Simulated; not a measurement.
# ZnO: a jump into a vacancy on the Zn sites

The task, for ZnO: relax the cell and find the energy that an atom of Zn needs to jump into a neighbouring vacancy.

Program: an electronic-structure code. Level of theory: DFT PBE, scalar-relativistic, plane waves, PAW. These are calculated values, not measurements.

## Step 1: Starting point

The structure is cubic, space group F-43m (No. 216). Conventional cell: a = 4.629 Å, b = 4.629 Å, c = 4.629 Å, α = 90.00°, β = 90.00°, γ = 90.00°. Around Zn (site symmetry -43m) lie 4 O at 2.00 Å. O (site symmetry -43m) has 4 Zn at 2.00 Å as nearest neighbours.

As a file:

```cif
data_structure
_symmetry_space_group_name_H-M 'F-43m'
_symmetry_Int_Tables_number 216
_cell_length_a 4.6290
_cell_length_b 4.6290
_cell_length_c 4.6290
_cell_angle_alpha 90.000
_cell_angle_beta 90.000
_cell_angle_gamma 90.000
_cell_volume 99.19
loop_
_atom_site_label
_atom_site_type_symbol
_atom_site_symmetry_multiplicity
_atom_site_Wyckoff_symbol
_atom_site_fract_x
_atom_site_fract_y
_atom_site_fract_z
_atom_site_occupancy
Zn1 Zn 4 a 0.00000 0.00000 0.00000 1
O1 O 4 c 0.25000 0.25000 0.25000 1
```

Source of the structure: the Crystallography Open Database.

## Step 2: Probe: one point at the start

File input.yaml:

```yaml
crystal:
  lattice:
    - [0.0, 2.3145, 2.3145]
    - [2.3145, 0.0, 2.3145]
    - [2.3145, 2.3145, 0.0]
  atoms:
    - { symbol: Zn, position: [0.0, 0.0, 0.0] }
    - { symbol: O, position: [0.75, 0.75, 0.75] }
basis:
  ecutwfc: 420
kpoints:
  mp_grid: { grid: [6, 6, 6] }
hamiltonian:
  xc: pbe
scf:
  occupations: { method: gaussian, width: 0.1 }
output:
  forces: true
  stress: true
  eigenvalues: true
```

Command:

```
$ dft run input.yaml --threads 4 --pin off --max-ram 2560MiB --backend cpu --events-out ev --progress --plain --runs-dir out
```

The program printed (excerpt; [...] marks lines left out):

```text
[...]
SCF converged after 6 iterations
Free energy (F): -3886.829632 eV
[...]
E sigma→0 (E₀):  -3886.829632 eV
Entropy (-TS):   -0.000000 eV (-0.000 meV/atom)
Fermi energy:    6.946392 eV
[...]
--- Forces (eV/Å), atoms counted from 1 ---
  atom   1  Zn    -0.00000000     0.00000000     0.00000000
  atom   2  O     -0.00000000     0.00000000    -0.00000000
[...]
--- Stress (GPa, compression-positive) ---
       -0.888036      -0.000000      -0.000000
       -0.000000      -0.888036       0.000000
       -0.000000       0.000000      -0.888036
  P = ⅓ Tr σ = -0.8880 GPa (-8.880 kbar)
--- Band table (eV; the first three rows and the last of 16) ---
  k-point 0: bands = ["-11.1229", "1.0554", "1.0554", "1.0554", "2.2243", "2.2243", "6.6234", "6.6234", "6.6234", "7.2527", "19.8294", "19.8294", "19.8294"]
[...]
```

It took 0.37 s on 4 threads of Intel Xeon at 2.30GHz, shared host; peak memory 0.35 GiB.

Read-out: pressure -0.9 GPa, largest force 0.00 eV/Å, gap on this mesh 0.63 eV. The gap decides the next run's mesh: 10×10×10 points and a smearing of 0.02 eV.

## Step 3: The relaxation

Changes to input.yaml since step 2:

```diff
@@ -11,3 +11,3 @@
 kpoints:
-  mp_grid: { grid: [6, 6, 6] }
+  mp_grid: { grid: [10, 10, 10] }
 hamiltonian:
@@ -15,3 +15,3 @@
 scf:
-  occupations: { method: gaussian, width: 0.1 }
+  occupations: { method: gaussian, width: 0.02 }
 output:
@@ -20 +20,6 @@
   eigenvalues: true
+relax:
+  adjacent_minimum: "off"
+  f_tol: 0.005
+  max_steps: 80
+  cell: { stress_tol: 0.05 }
```

Command:

```
$ dft run input.yaml --threads 4 --pin off --max-ram 2560MiB --backend cpu --events-out ev --progress --plain --runs-dir out
```

The program printed:

```text
Engine: dft, x86_64-unknown-linux-gnu
Pseudopotentials: kind: paw
Pseudopotential: Zn, paw, valence charge 12, recommended cutoff 420 eV (normal), Zn.paw
Pseudopotential: O, paw, valence charge 6, recommended cutoff 420 eV (normal), O.paw
Functional definition: PBE
  parameter kappa = 0.804
  parameter beta = 0.06672455060314922
  exchange = pbe_x(kappa = kappa, mu = beta*pi^2/3)
  correlation = pbe_c(beta = beta)
Crystal: 2 atoms, lattice volume = 24.797 Å³
Basis set: ecut = 420 eV, 531 PW (Γ), exchange–correlation on 48×48×48 points (8 copies of the dense FFT grid, shifted against one another)
Bands: 13, of which v1, the nominal top of the filled ones, is band 9 counted from 1 (8 counted from 0)
Symmetry: 24 space group operations
Space group: F-43m (ITA 216), of the structure as read, at distance tolerance 2.9e-5 Å
k-points: 47 of 1000 (time reversal used)
Non-local potential: Zn, projectors of the file, l = 0: 2, l = 1: 2, l = 2: 3, l = 3: 1
Non-local potential: O, projectors of the file, l = 0: 2, l = 1: 2, l = 2: 1
PAW form: soft (Blöchl's): semilocal exchange-correlation on the pseudo side does not see the compensation charge
PAW one-centre angular grid: Zn, 590 points (default); XC on 64 Gauss nodes
PAW one-centre angular grid: O, 110 points (default); XC on 64 Gauss nodes
Initial density: superposition of atomic densities (neutral atoms: chi_scale 0, normalization atom), corrected by the library's trained network
Initial wavefunctions: pseudopotential atomic-orbital guess
Functional: x = pbe(κ = 0.804, μ = 0.2195149727645171), c = pbe(β = 0.06672455060314922)
SCF iter   1: F=—  HF=-3886.830889 eV  |F-HF|=—  |Δ(HF+E_count)|=         —  Δρ=5.99e-4  dr2=2.72e-5  ethr=1.77e-3  ⟨swp⟩=5.2  Hψ=3351  notcnv=0
preconditioner: auto → none  [insulator: Δε(μ)=0.628 eV  Ē_g=14.996 eV  σ=0.020 eV  W_gap=1.00  n_scr=8 (ndim 8)  ℏωp=31.6 eV  f_vac=0.023  D(μ)=0.00/eV (n_scr^D=0)  ε∞_Penn≈5.5]
SCF iter   2: F=—  HF=-3886.831899 eV  |F-HF|=—  |Δ(HF+E_count)|=   1.01e-3  Δρ=3.69e-4  dr2=9.93e-6  ethr=1.51e-7  ⟨swp⟩=3.1  Hψ=1788  notcnv=0
SCF iter   3: F=—  HF=-3886.831936 eV  |F-HF|=—  |Δ(HF+E_count)|=   3.72e-5  Δρ=1.68e-4  dr2=3.01e-6  ethr=5.52e-8  ⟨swp⟩=2.0  Hψ=987  notcnv=0
SCF iter   4: F=—  HF=-3886.831945 eV  |F-HF|=—  |Δ(HF+E_count)|=   8.72e-6  Δρ=5.77e-5  dr2=5.29e-7  ethr=1.67e-8  ⟨swp⟩=2.0  Hψ=988  notcnv=0
iter 5 did not close the SCF: its close was put off for the readings that it lacked (scf_convergence_deferred on its scf_iter line)
SCF iter   5: F=-3886.831945 eV  HF=-3886.831945 eV  |F-HF|=1.61e-8  |Δ(HF+E_count)|=   1.94e-7  Δρ=7.38e-6  dr2=6.30e-9  ethr=2.94e-9  ⟨swp⟩=2.0  Hψ=986  notcnv=0
SCF iter   6: F=-3886.831945 eV  HF=-3886.831945 eV  |F-HF|=3.85e-9  |Δ(HF+E_count)|=   1.87e-8  Δρ=4.83e-6  dr2=4.62e-9  ethr=3.50e-11  ⟨swp⟩=1.5  Hψ=1968  notcnv=0
SCF 1 converged in 6 iterations: F = -3886.831945 eV  dr2 = 4.62e-9
relax step   1: F+E_penalty+E_count = -3886.83194471 eV  Δ(F+E_penalty+E_count) = +0.000e0 eV  max|allowed force component| = 8.153e-17 eV/Å  Δτ_max = 0.0000 Å  P = -0.889 GPa  Ω = 24.797 Å³  (6 SCF iters, dr2 threshold 1.00e-7 eV, accepted)
Crystal: 2 atoms, lattice volume = 24.710 Å³
Initial density: handed on by an earlier stage of this run
Initial wavefunctions: those handed on with the density
iter 1 solved again at ethr=1.60e-7 eV; its pass at ethr=3.10e-3 eV (dr2=2.89e-5 eV) is discarded
SCF iter   1: F=—  HF=-3886.832690 eV  |F-HF|=—  |Δ(HF+E_count)|=         —  Δρ=3.45e-4  dr2=2.56e-5  ethr=1.60e-7  ⟨swp⟩=2.0  Hψ=4090  notcnv=0
preconditioner: auto → none  [insulator: Δε(μ)=0.640 eV  Ē_g=15.027 eV  σ=0.020 eV  W_gap=1.00  n_scr=8 (ndim 8)  ℏωp=31.7 eV  f_vac=0.022  D(μ)=0.00/eV (n_scr^D=0)  ε∞_Penn≈5.4]
SCF iter   2: F=—  HF=-3886.832687 eV  |F-HF|=—  |Δ(HF+E_count)|=   2.95e-6  Δρ=1.92e-4  dr2=4.95e-6  ethr=1.42e-7  ⟨swp⟩=2.0  Hψ=1034  notcnv=0
SCF iter   3: F=—  HF=-3886.832686 eV  |F-HF|=—  |Δ(HF+E_count)|=   1.44e-6  Δρ=5.51e-5  dr2=4.62e-7  ethr=2.75e-8  ⟨swp⟩=2.0  Hψ=974  notcnv=0
SCF iter   4: F=-3886.832686 eV  HF=-3886.832686 eV  |F-HF|=2.46e-7  |Δ(HF+E_count)|=   2.57e-7  Δρ=3.08e-5  dr2=1.92e-7  ethr=1.11e-9  ⟨swp⟩=5.4  Hψ=3096  notcnv=0
SCF 2 converged in 4 iterations: F = -3886.832686 eV  dr2 = 1.92e-7
relax step   2: F+E_penalty+E_count = -3886.83268563 eV  Δ(F+E_penalty+E_count) = -7.409e-4 eV  max|allowed force component| = 3.469e-17 eV/Å  Δτ_max = 0.0000 Å  P = -0.421 GPa  Ω = 24.710 Å³  energy of the carried Pulay correction = +3.825e-4 eV  (4 SCF iters, dr2 threshold 2.00e-7 eV, accepted)
Crystal: 2 atoms, lattice volume = 24.632 Å³
iter 1 solved again at ethr=1.25e-7 eV; its pass at ethr=3.10e-3 eV (dr2=2.25e-5 eV) is discarded
SCF iter   1: F=—  HF=-3886.833134 eV  |F-HF|=—  |Δ(HF+E_count)|=         —  Δρ=2.99e-4  dr2=1.98e-5  ethr=1.25e-7  ⟨swp⟩=2.0  Hψ=4093  notcnv=0
preconditioner: auto → none  [insulator: Δε(μ)=0.644 eV  Ē_g=15.051 eV  σ=0.020 eV  W_gap=1.00  n_scr=8 (ndim 8)  ℏωp=31.7 eV  f_vac=0.021  D(μ)=0.00/eV (n_scr^D=0)  ε∞_Penn≈5.4]
SCF iter   2: F=—  HF=-3886.833132 eV  |F-HF|=—  |Δ(HF+E_count)|=   2.37e-6  Δρ=1.71e-4  dr2=3.29e-6  ethr=1.10e-7  ⟨swp⟩=2.0  Hψ=1033  notcnv=0
SCF iter   3: F=—  HF=-3886.833131 eV  |F-HF|=—  |Δ(HF+E_count)|=   9.97e-7  Δρ=5.13e-5  dr2=3.93e-7  ethr=1.83e-8  ⟨swp⟩=2.0  Hψ=978  notcnv=0
SCF iter   4: F=-3886.833131 eV  HF=-3886.833131 eV  |F-HF|=1.30e-7  |Δ(HF+E_count)|=   2.66e-7  Δρ=2.45e-5  dr2=1.16e-7  ethr=1.11e-9  ⟨swp⟩=5.2  Hψ=3069  notcnv=0
SCF 3 converged in 4 iterations: F = -3886.833131 eV  dr2 = 1.16e-7
relax step   3: F+E_penalty+E_count = -3886.83313071 eV  Δ(F+E_penalty+E_count) = -4.451e-4 eV  max|allowed force component| = 3.585e-17 eV/Å  Δτ_max = 0.0000 Å  P = +0.002 GPa  Ω = 24.632 Å³  energy of the carried Pulay correction = +7.246e-4 eV  (4 SCF iters, dr2 threshold 2.00e-7 eV, accepted)
Initial wavefunctions: pseudopotential atomic-orbital guess (no wavefunctions were taken with the density)
iter 1 solved again at ethr=5.25e-8 eV; its pass at ethr=3.10e-3 eV (dr2=9.44e-6 eV) is discarded
SCF iter   1: F=—  HF=-3886.832422 eV  |F-HF|=—  |Δ(HF+E_count)|=         —  Δρ=6.78e-5  dr2=3.22e-7  ethr=5.25e-8  ⟨swp⟩=3.1  Hψ=5198  notcnv=0
preconditioner: auto → none  [insulator: Δε(μ)=0.641 eV  Ē_g=15.048 eV  σ=0.020 eV  W_gap=1.00  n_scr=8 (ndim 8)  ℏωp=31.7 eV  f_vac=0.022  D(μ)=0.00/eV (n_scr^D=0)  ε∞_Penn≈5.4]
SCF iter   2: F=—  HF=-3886.832425 eV  |F-HF|=—  |Δ(HF+E_count)|=   3.54e-6  Δρ=4.86e-5  dr2=3.58e-7  ethr=1.79e-9  ⟨swp⟩=2.0  Hψ=1040  notcnv=0
SCF iter   3: F=—  HF=-3886.832425 eV  |F-HF|=—  |Δ(HF+E_count)|=   3.71e-8  Δρ=2.07e-5  dr2=2.52e-8  ethr=1.79e-9  ⟨swp⟩=2.2  Hψ=891  notcnv=0
SCF iter   4: F=—  HF=-3886.832425 eV  |F-HF|=—  |Δ(HF+E_count)|=   1.78e-8  Δρ=5.85e-6  dr2=1.32e-9  ethr=1.40e-10  ⟨swp⟩=2.5  Hψ=1013  notcnv=0
SCF iter   5: F=—  HF=-3886.832425 eV  |F-HF|=—  |Δ(HF+E_count)|=   2.30e-9  Δρ=1.53e-6  dr2=1.21e-10  ethr=7.31e-12  ⟨swp⟩=2.0  Hψ=1035  notcnv=0
SCF iter   6: F=-3886.832425 eV  HF=-3886.832425 eV  |F-HF|=4.55e-13  |Δ(HF+E_count)|=  2.87e-10  Δρ=9.59e-8  dr2=8.97e-13  ethr=1.00e-12  ⟨swp⟩=5.2  Hψ=2537  notcnv=0
SCF 4 converged in 6 iterations: F = -3886.832425 eV  dr2 = 8.97e-13
relax step   4: F+E_penalty+E_count = -3886.83242523 eV  Δ(F+E_penalty+E_count) = +7.055e-4 eV  max|allowed force component| = 3.469e-17 eV/Å  Δτ_max = 0.0000 Å  P = -0.040 GPa  Ω = 24.632 Å³  stress off target by 3.96e-2 GPa  SCF on the basis re-selected at this cell (its energy is not comparable with the rows above)  (6 SCF iters)
basis re-selected at this cell: Δ(F+E_penalty+E_count) = +7.055e-4 eV, ΔP = -0.042 GPa vs the last step (what re-selecting the basis moved, of the pressure what is left beyond the Pulay correction that the steps carried, after the strain that the cell walked since its last selection, with what the two solves' SCF thresholds leave and, on support functions, any second-order correction that the steps lacked; it is no measure of the basis error at this ecutwfc). This SCF's stress stands 3.96e-2 GPa from its target on what of the cell is left free (relax.cell.stress_tol is 5.00e-2 GPa) and its largest allowed force component is 3.47e-17 eV/Å (relax.f_tol is 5.00e-3 eV/Å): within both
SCF converged after 6 iterations
Free energy (F): -3886.832425 eV
Harris-Foulkes:  -3886.832425 eV  (|F-HF|=4.55e-13)
Internal energy: -3886.832425 eV  (E = F + TS)
E sigma→0 (E₀):  -3886.832425 eV
Fermi energy:    7.036516 eV
--- Per-component energies (eV) ---
  E_band       = 25.357415
  E_kinetic    = 304.963490
  E_local      = -2022.993939  (includes V_loc(G=0)·N_el)
  E_nonlocal   = 667.481121
  E_hartree    = 830.052555
  E_xc         = -209.656896
  E_vxc        = -144.488097  (∫ρ·V_xc dr)
  E_paw        = -1990.186928  (= ΣΔE_a)
  E_vpaw       = -439.712283  (= ΣTr[D̂ρ^β])
  E_aug_tail   = 0.002020  (compensation charges beyond the density's cutoff)
  E_ewald      = -1466.493847
  E_smearing   = -0.000000  (= −TS)
  E_closure    = -0.000000  (closes the sum)
  Σ components = -3886.832425   (vs F -3886.832425, Δ=0.00e0)
--- Forces (eV/Å), atoms counted from 1 ---
  atom   1  Zn     0.00000000     0.00000000     0.00000000
  atom   2  O      0.00000000     0.00000000     0.00000000
  max |Σ_I F_I| component: 1.80e-16 eV/Å
--- Stress (GPa, compression-positive) ---
       -0.039645      -0.000000      -0.000000
        0.000000      -0.039645       0.000000
       -0.000000       0.000000      -0.039645
  P = ⅓ Tr σ = -0.0396 GPa (-0.396 kbar)
--- Band table (eV; the first three rows and the last of 47) ---
  k-point 0: bands = ["-11.0810", "1.1202", "1.1202", "1.1202", "2.3102", "2.3102", "6.7158", "6.7158", "6.7158", "7.3565", "19.9640", "19.9640", "19.9640"]
  k-point 1: bands = ["-11.0227", "1.0756", "1.1498", "1.1498", "2.3058", "2.3058", "5.9601", "6.6463", "6.6463", "8.1791", "19.1368", "20.0455", "20.0455"]
  k-point 2: bands = ["-10.8667", "0.9973", "1.2219", "1.2219", "2.3033", "2.3033", "4.9581", "6.4604", "6.4604", "9.3415", "17.5782", "20.1401", "20.1401"]
  k-point 46: bands = ["-10.2361", "1.0997", "1.8486", "1.8547", "2.3274", "2.7058", "3.1434", "3.9766", "4.6730", "13.6555", "15.3667", "17.7119", "18.0941"]
--- Relaxed structure (3 steps of the walk, 3 accepted, 1 SCFs on fresh bases) ---
  F+E_penalty+E_count = -3886.83242523 eV   max|allowed force component| = 3.469e-17 eV/Å   (the final SCF, on the basis selected at the relaxed cell)
  cell:  # Å, volume = 24.6316 Å³
    - [7.754519312562976e-34, 2.3093386022072053, 2.3093386022072053]
    - [2.3093386022072053, 1.2085585540524228e-33, 2.3093386022072053]
    - [2.3093386022072053, 2.3093386022072053, 1.8088570716779344e-33]
  atoms:
    - { symbol: Zn, position: [7.150987452831201e-35, -3.5841615899947884e-34, -8.537845625501493e-35] }
    - { symbol: O, position: [0.7499999999999999, 0.7499999999999999, 0.7499999999999999] }
```

Run time: 2.8 s. Hardware: 4 threads of Intel Xeon at 2.30GHz, shared host; peak memory 0.39 GiB.

Relaxation path:

```csv
step,energy from step 1 (eV/cell),largest force component (eV/Å),pressure (GPa),volume (Å³)
1,0.0000,0.0000,-0.89,24.80
2,-0.0007,0.0000,-0.42,24.71
3,-0.0012,0.0000,0.00,24.63
4,-0.0005,0.0000,-0.04,24.63
```

Step 1 is the start. Step 4 repeats the geometry before it on a plane-wave basis chosen anew for that cell, so its energy need not be comparable with the rows above.

Lengths and angles in the start's conventional setting:

|  | before | after | change |
| --- | --- | --- | --- |
| a (Å) | 4.629 | 4.619 | -0.2 % |
| b (Å) | 4.629 | 4.619 | -0.2 % |
| c (Å) | 4.629 | 4.619 | -0.2 % |
| volume (Å³/atom) | 12.40 | 12.32 | -0.7 % |
| shortest distance (Å) | 2.004 | 2.000 | -0.2 % |
| space group (0.01 Å) | F-43m | F-43m | same |

The run keeps the 24 symmetry operations of the start, so it could not have lowered the symmetry.

## Step 4: The vacancy and the jump

The supercell lacks one Zn atom, at fractional position (0.750, 0.750, 0.500), and holds 31 atoms. Atom 1 (Zn), 3.27 Å away, is to jump into the empty site. The cell is fixed.

## Step 5: Relaxing around the vacancy

File input.yaml:

```yaml
crystal:
  lattice:
    - [-4.6186772044, 4.6186772044, -4.6186772044]
    - [-4.6186772044, -4.6186772044, 4.6186772044]
    - [4.6186772044, 4.6186772044, 4.6186772044]
  atoms:
    - { symbol: Zn, position: [0.5, 0.0, 0.5] }
    - { symbol: Zn, position: [0.5, 0.75, 0.75] }
    - { symbol: Zn, position: [0.25, 0.25, 0.5] }
    - { symbol: Zn, position: [0.25, 0.0, 0.75] }
    - { symbol: Zn, position: [0.25, 0.75, 0.0] }
    - { symbol: Zn, position: [0.0, 0.5, 0.5] }
    - { symbol: Zn, position: [0.0, 0.25, 0.75] }
    - { symbol: Zn, position: [0.0, 0.0, 0.0] }
    - { symbol: Zn, position: [0.0, 0.75, 0.25] }
    - { symbol: Zn, position: [0.75, 0.5, 0.75] }
    - { symbol: Zn, position: [0.75, 0.25, 0.0] }
    - { symbol: Zn, position: [0.75, 0.0, 0.25] }
    - { symbol: Zn, position: [0.5, 0.5, 0.0] }
    - { symbol: Zn, position: [0.5, 0.25, 0.25] }
    - { symbol: Zn, position: [0.25, 0.5, 0.25] }
    - { symbol: O, position: [0.0, 0.0, 0.75] }
    - { symbol: O, position: [0.75, 0.25, 0.75] }
    - { symbol: O, position: [0.75, 0.0, 0.0] }
    - { symbol: O, position: [0.5, 0.5, 0.75] }
    - { symbol: O, position: [0.5, 0.25, 0.0] }
    - { symbol: O, position: [0.5, 0.0, 0.25] }
    - { symbol: O, position: [0.25, 0.75, 0.75] }
    - { symbol: O, position: [0.25, 0.5, 0.0] }
    - { symbol: O, position: [0.25, 0.25, 0.25] }
    - { symbol: O, position: [0.25, 0.0, 0.5] }
    - { symbol: O, position: [0.0, 0.75, 0.0] }
    - { symbol: O, position: [0.0, 0.5, 0.25] }
    - { symbol: O, position: [0.0, 0.25, 0.5] }
    - { symbol: O, position: [0.75, 0.75, 0.25] }
    - { symbol: O, position: [0.75, 0.5, 0.5] }
    - { symbol: O, position: [0.5, 0.75, 0.5] }
basis:
  ecutwfc: 420
kpoints:
  mp_grid: { grid: [4, 4, 4] }
hamiltonian:
  xc: pbe
scf:
  occupations: { method: gaussian, width: 0.05 }
output:
  forces: true
  stress: true
  eigenvalues: true
relax:
  adjacent_minimum: "off"
  f_tol: 0.02
  max_steps: 50
```

Command:

```
$ dft run input.yaml --threads 4 --pin off --max-ram 2560MiB --backend cpu --events-out ev --progress --plain --runs-dir out
```

The program printed (excerpt; [...] marks lines left out):

```text
Warning: output.stress: scf.convergence.dr2_threshold = 1e-7 eV (the SCF's general default) is looser than the 3.1e-9 eV advised for a printed stress (1e-10 eV for each atom of the cell: 31). What an SCF threshold leaves in a stress goes as its square root, and in the free energy as the [...]
[... 4 set-up lines as earlier in the session ...]
[...]
Crystal: 31 atoms, lattice volume = 394.106 Å³
Basis set: ecut = 420 eV, 7803 PW (Γ), exchange–correlation on 108×108×108 points (8 copies of the dense FFT grid, shifted against one another)
Bands: 169, of which v1, the nominal top of the filled ones, is band 138 counted from 1 (137 counted from 0)
[... 1 set-up line as earlier in the session ...]
Space group: I-43m (ITA 217), of the structure as read, at distance tolerance 7.3e-5 Å
k-points: 8 of 64 (time reversal used)
[...]
    - { symbol: O, position: [0.75, 0.0011538684915079478, -4.833364465495205e-6] }
    - { symbol: O, position: [0.498846131508492, 0.498846131508492, 0.7488412981440266] }
    - { symbol: O, position: [0.5011587018559734, 0.25000483336446544, 4.833364465411938e-6] }
    - { symbol: O, position: [0.49884613150849205, -0.0011587018559734291, 0.24884613150849205] }
    - { symbol: O, position: [0.24999516663553467, 0.7499999999999999, 0.7511538684915079] }
    - { symbol: O, position: [0.25000483336446544, 0.5011587018559734, 4.833364465411938e-6] }
    - { symbol: O, position: [0.25000483336446544, 0.25000483336446544, 0.25115870185597344] }
    - { symbol: O, position: [0.24999516663553456, 0.0011538684915080033, 0.5] }
    - { symbol: O, position: [0.0011538684915079478, 0.75, -4.833364465495205e-6] }
    - { symbol: O, position: [-0.0011587018559734291, 0.49884613150849205, 0.24884613150849205] }
    - { symbol: O, position: [0.0011538684915080033, 0.24999516663553456, 0.5] }
    - { symbol: O, position: [0.75, 0.75, 0.22466645838264382] }
    - { symbol: O, position: [0.75, 0.47466645838264376, 0.5] }
    - { symbol: O, position: [0.47466645838264376, 0.75, 0.5] }
```

Wall time 61 s (4 threads of Intel Xeon at 2.30GHz, shared host); peak memory 1.7 GiB.

Step by step:

```csv
step,energy from step 1 (eV/cell),largest force component (eV/Å)
1,0.0000,0.6179
2,-0.3329,0.3580
3,-0.5427,0.1017
4,-0.5514,0.0277
5,-0.5523,0.0029
```

Step 1 is the start.

(Continued in part 2 of 2.)
